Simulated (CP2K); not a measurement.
**InTe under changes of volume**

One of the cells (29.218 Å³/atom); the others are scaled copies at fixed shape and fractional positions:

```xyz
2
Lattice="4.3558 0.0000 0.0000 2.1779 3.7722 0.0000 2.1779 1.2574 3.5565" Properties=species:S:1:pos:R:3 pbc="T T T"
Te    4.3558    2.5148    1.7782
In    0.0000    0.0000    0.0000
```

| Quantity | Value |
| --- | --- |
| Program | CP2K 2026.2 |
| Functional | PBE |
| Potentials or basis | POTENTIAL_UZH Te GTH-PBE-q6, In GTH-PBE-q13; TZVP-MOLOPT-PBE-GTH basis |
| Density cutoff | 6123 eV |
| k mesh | 8 × 8 × 8 |
| Occupations | fermi-dirac, width 0.05 eV |
| Spin | no spin polarisation |

```tsv
volume (Å³/atom)	energy over the lowest point (meV/atom)	pressure (GPa)
27.465	77.96	7.4
28.049	53.90	5.9
28.634	34.97	4.6
29.218	20.58	3.4
29.802	?	?
30.387	3.47	1.4
30.971	0.00	0.5
```

Q: What does the run at 29.802 Å³/atom give?

A: Energy over the lowest point 10.21 meV/atom; pressure 2.3 GPa.

Worked out: A Birch-Murnaghan fit of order 3 (a polynomial in V^(-2/3)) to the other rows has its minimum at 31.39 Å³/atom, just outside them, with B0 = V·E''(V) = 39 GPa and B' = 5.1. It gives 10.23 meV/atom at 29.802 Å³/atom, against the run's 10.21, and -dE/dV = 2.3 GPa, against 2.3.

Energies are extrapolated to zero smearing.

Caveats: the basis of atomic orbitals isn't converged, which shifts pressures, moduli and gaps.

Run times: 7 timed runs behind this (PBE single point; inputs of 2 atoms) needed 51 to 62 s of wall time each (median 56 s), on one thread of Arm Neoverse V1. Launch command: `OMP_NUM_THREADS=1 cp2k.psmp -i inte_eos.inp -o inte_eos.out`. The hosts were shared with other jobs.
